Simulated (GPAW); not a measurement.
The system is GaP.

```
CELL_PARAMETERS angstrom
0.00000 2.72525 2.72525
2.72525 0.00000 2.72525
2.72525 2.72525 0.00000
ATOMIC_POSITIONS crystal
Ga 0.00000 0.00000 0.00000
P 0.75000 0.75000 0.75000
```

```yaml
Program: GPAW 26.7.0
Task: relaxation of cell and atoms
Functional: PBE
Potentials_or_basis: GPAW PAW data sets (gpaw-data 1.2.1)
Cutoff: 600 eV
Basis: pw
k_mesh: 8 × 8 × 8
Occupations: fermi-dirac, width 0.05 eV
Spin: no spin polarisation
```

At the start: pressure 4.5 GPa; volume 20.24 Å³/atom.

Question: Where does the relaxation end?

Answer: Over 4 steps the energy falls by 14.5 meV/atom and the volume is 21.30 Å³/atom (+5.2 %); space group F-43m (No. 216, to 0.05 Å).

Step by step:
| step | energy change (eV) | largest force (eV/Å) | pressure (GPa) | volume (Å³) |
| --- | --- | --- | --- | --- |
| 1 | 0.0000 | 0.0000 | 4.55 | 40.48 |
| 2 | -0.0124 | 0.0000 | 3.35 | 40.98 |
| 3 | -0.0288 | 0.0000 | 0.20 | 42.50 |
| 4 | -0.0289 | 0.0000 | 0.01 | 42.60 |

Final structure:
```cif
data_structure
_symmetry_space_group_name_H-M 'P 1'
_symmetry_Int_Tables_number 1
_cell_length_a 3.9201
_cell_length_b 3.9201
_cell_length_c 3.9201
_cell_angle_alpha 60.000
_cell_angle_beta 60.000
_cell_angle_gamma 60.000
_cell_volume 42.60
loop_
_atom_site_label
_atom_site_type_symbol
_atom_site_fract_x
_atom_site_fract_y
_atom_site_fract_z
_atom_site_occupancy
Ga1 Ga 0.00000 0.00000 0.00000 1
P1 P 0.75000 0.75000 0.75000 1
```

Caveat: the data sets keep Ga 3d, Li 1s and Be 1s frozen, and some such compounds lay over 1.5 % in volume off other programs; the real-space grid changes only in steps as the cell moves.

The PBE cell relaxation behind this (2 atoms in its input) took 37 s on one thread of Arm Neoverse V1. The host was shared, so the time is rough.
